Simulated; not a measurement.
Relaxation of ZrOs

The calculation used DFT r2SCAN, scalar-relativistic, plane waves, PAW. (500 eV cutoff, 16×16×16 k-mesh, Gaussian smearing of 0.10 eV, no spin polarisation)

What was changed: biaxial strain in the a-b plane, c and atoms relaxed: -3.0 %.

Spin–orbit coupling is left out, which can shift energies with elements as heavy as these.

Command:

```bash
dft run input.yaml --threads 1 --pin off --max-ram 2560MiB --backend cpu --events-out ev --progress --plain --runs-dir out
```

Input:

```yaml
crystal:
  lattice:
    - [3.1747410694, 0.0, 0.0]
    - [0.0, 3.1747410694, 0.0]
    - [0.0, 0.0, 3.3318416584]
  atoms:
    - { symbol: Zr, position: [0.5, 0.5, 0.5] }
    - { symbol: Os, position: [0.0, 0.0, 0.0] }
basis:
  ecutwfc: 500
kpoints:
  mp_grid: { grid: [16, 16, 16] }
hamiltonian:
  xc: r2scan
scf:
  occupations: { method: gaussian, width: 0.1 }
output:
  forces: true
  stress: true
  eigenvalues: true
relax:
  adjacent_minimum: "off"
  f_tol: 0.008
  max_steps: 40
  cell: { stress_tol: 0.015, fix: [a, b, gamma] }
```

F is the free energy. Steps run on the plane waves of an earlier cell, but the last one, and at times one on the way, on a freshly chosen basis, so a repeated geometry can differ a little in energy. The held parts of the cell keep their stress, so P needn't end at zero.

At step 2 the energy rises: a step can overshoot before the optimiser corrects it.

Steps:

| step | F − F(1) (eV) | largest force component (eV/Å) | V (Å³/atom) | P (GPa) |
| --- | --- | --- | --- | --- |
| 1 | 0.0000 | 0.000 | 16.791 | 10.33 |
| 2 | 0.0041 | 0.000 | 17.033 | 6.76 |
| 3 | -0.0005 | 0.000 | 16.862 | 9.25 |
| 4 | -0.0005 | 0.000 | 16.856 | 9.35 |
| 5 | -0.0006 | 0.000 | 16.856 | 9.35 |

Relaxed structure:

```cif
data_structure
_symmetry_space_group_name_H-M 'P 1'
_symmetry_Int_Tables_number 1
_cell_length_a 3.1747
_cell_length_b 3.1747
_cell_length_c 3.3448
_cell_angle_alpha 90.000
_cell_angle_beta 90.000
_cell_angle_gamma 90.000
_cell_volume 33.71
loop_
_atom_site_label
_atom_site_type_symbol
_atom_site_fract_x
_atom_site_fract_y
_atom_site_fract_z
_atom_site_occupancy
Zr1 Zr 0.50000 0.50000 0.50000 1
Os1 Os 0.00000 0.00000 0.00000 1
```

It takes space group P4/mmm (No. 123, tetragonal). The conventional cell has a = 3.175 Å, b = 3.175 Å, c = 3.345 Å, α = 90.00°, β = 90.00°, γ = 90.00°. Zr (site symmetry 4/mmm) is surrounded by 8 Os at 2.80 Å and 4 Zr at 3.17 Å. Os (site symmetry 4/mmm) has 8 Zr at 2.80 Å and 4 Os at 3.17 Å as nearest neighbours.

The run converged. It took 2.3 min on 1 thread of Arm Neoverse V2, with other jobs on the host, peak memory 0.62 GiB.